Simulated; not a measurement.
## BaFeO3: the effect of functional

BaFeO3:

```
CELL_PARAMETERS angstrom
4.02000 0.00000 0.00000
0.00000 4.02000 0.00000
0.00000 0.00000 4.02000
ATOMIC_POSITIONS crystal
Ba 0.00000 0.00000 0.00000
Fe 0.50000 0.50000 0.50000
O 0.50000 0.00000 0.50000
O 0.00000 0.50000 0.50000
O 0.50000 0.50000 0.00000
```

Alike in all runs:

- Program: an electronic-structure code
- Task: band structure
- Potentials or basis: all-electron LAPW, scalar-relativistic
- Cutoff: 375 eV (chosen from the basis error)
- Basis error allowed: 0.002 eV/atom
- k mesh: 7 × 7 × 7
- Occupations: fermi-dirac, width 0.05 eV
- Spin: collinear spin, ferromagnetic start
- Starting moments: [0.0, 3.0, 0.0, 0.0, 0.0] μB

| functional | pressure (GPa) | moment (μB) |
| --- | --- | --- |
| PBEsol | ? | ? |
| LDA | -17.2 | 3.83 |
| r2SCAN | -8.6 | 4.00 |

Problem. What does the run with functional PBEsol give?

Solution. Pressure -12.3 GPa; moment 3.86 μB.

Caveats: a cell with one magnetic atom can't hold antiferromagnetic order, which such compounds often take.

Wall time of the runs with 5 atoms in the input: LDA band structure, 18 s; PBEsol band structure, 18 s; r2SCAN band structure, 27 s. They ran on 4 threads of AMD EPYC 7R43 (Zen 3). Each time covers all that its run computed. The hosts were shared, so the times are rough. The program was a development build.
